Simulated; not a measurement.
## GaAs: computed properties

Computed with DFT PBE, scalar-relativistic, plane waves, PAW.

Plane waves to 420 eV, a k mesh through Γ of 12×12×6 on the computed 4-atom cell and Gaussian smearing (0.02 eV); no spin polarisation.

The structure is relaxed at this level of theory with its symmetry kept. This wurtzite form isn't the usual stable structure of the compound.

Symmetry: P6_3mc, No. 186, hexagonal system. Conventional cell: a = 4.049 Å, b = 4.049 Å, c = 6.673 Å, α = 90.00°, β = 90.00°, γ = 120.00°. Ga (site symmetry 3m) is surrounded by 4 As at 2.48 to 2.50 Å. As (site symmetry 3m) has 4 Ga at 2.48 to 2.50 Å as nearest neighbours.

```json
{"Volume per atom": "23.69 Å³", "Formation energy from the elements' standard states (uncorrected)": "-0.340 eV/atom", "Kohn–Sham band gap": "0.18 eV, direct at Γ", "Löwdin character of the top 1 eV of the valence band": "As 4p 77 %, Ga 4p 21 %", "Löwdin character of the lowest 1 eV of the conduction band": "Ga 4s 29 %, Ga 4p 28 %, As 4p 20 %, As 4s 19 %, unprojected 5 %", "Electron masses at the edge by Cartesian direction of the standard setting (m_e; degenerate bands sorted by energy; no spin-orbit coupling)": "x: 0.018; y: 0.018; z: 0.022", "Hole masses at the edge by Cartesian direction of the standard setting (m_e; degenerate bands sorted by energy; no spin-orbit coupling)": "x: 0.88, 0.020; y: 0.89, 0.020; z: 0.85, 0.85", "Bulk modulus": "60 GPa", "Its pressure derivative": "4.7", "Bader charges (e)": "Ga (2 in the cell) 0.68, As (2 in the cell) -0.68"}
```

Time and hardware: 12 of the runs behind this (inputs of 2 to 4 atoms) took 16 s to 2.3 min of wall time each (median 60 s), on one thread of Arm Neoverse V1 (where recorded). For example: PBE fixed-volume relaxation (7 runs), 46 to 79 s each; PBE cell relaxation, 1.7 min; PBE single point, 2.3 min. This isn't a like-for-like benchmark. Some hosts were shared, so the times are rough. The program was a development build.
